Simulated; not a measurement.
Clamped-ion strain scan in SiO$_{2}$

These are results of DFT LDA, scalar-relativistic, plane waves, PAW, not measurements. Cutoff 420 eV, Γ-centred 6×6×6 k-points, Gaussian smearing of 0.05 eV. No spin polarisation. Energies are free energies at this smearing, counted from the undisturbed cell; pressure is positive in compression.

The undisturbed cell (relaxed at this level; this form isn't the usual structure):

```
Si O
1.0
     3.96212    2.28753    2.60648
    -3.96212    2.28753    2.60648
     0.00000   -4.57506    2.60648
Si O
3 6
Direct
  0.71536 0.28464 0.50000
  0.50000 0.71536 0.28464
  0.28464 0.50000 0.71536
  0.30903 0.69097 0.50000
  0.50000 0.30903 0.69097
  0.69097 0.50000 0.30903
  0.00000 0.33349 0.66651
  0.66651 0.00000 0.33349
  0.33349 0.66651 0.00000
```

The cell is strained by ε times the Voigt pattern (0, 1, 0, 0, 0, 0) (xx, yy, zz, yz, xz, xy; engineering shear) with fractional coordinates fixed.

| ε | ΔE (meV/atom) |
| --- | --- |
| -0.0400 | 26.1 |
| -0.0300 | 14.4 |
| -0.0200 | 6.3 |
| -0.0100 | 1.5 |
| 0.0000 | 0.0 |
| 0.0100 | 1.5 |
| 0.0200 | 5.8 |
| 0.0300 | 12.8 |
| 0.0350 | 17.2 |
| 0.0400 | 22.2 |

Problem. Predict the stress summed along the pattern (GPa, tension positive) at each point.

Solution.
| ε | stress summed along the pattern (GPa, tension positive) |
| --- | --- |
| -0.0400 | -13.79 |
| -0.0300 | -10.03 |
| -0.0200 | -6.48 |
| -0.0100 | -3.14 |
| 0.0000 | 0.01 |
| 0.0100 | 2.97 |
| 0.0200 | 5.76 |
| 0.0300 | 8.38 |
| 0.0350 | 9.63 |
| 0.0400 | 10.84 |

Run times: 10 of the runs behind this (LDA single point; inputs of 9 atoms) took 7.4 to 21 s of wall time each (median 15 s), on 2 threads of Intel Xeon Platinum 8259CL (Skylake/Cascade Lake). Launch command: `dft run input.yaml --threads 2 --pin off --max-ram 5120MiB --backend cpu --events-out ev --progress --plain --runs-dir out`. The hosts were shared, so the times are rough. The program was a development build.
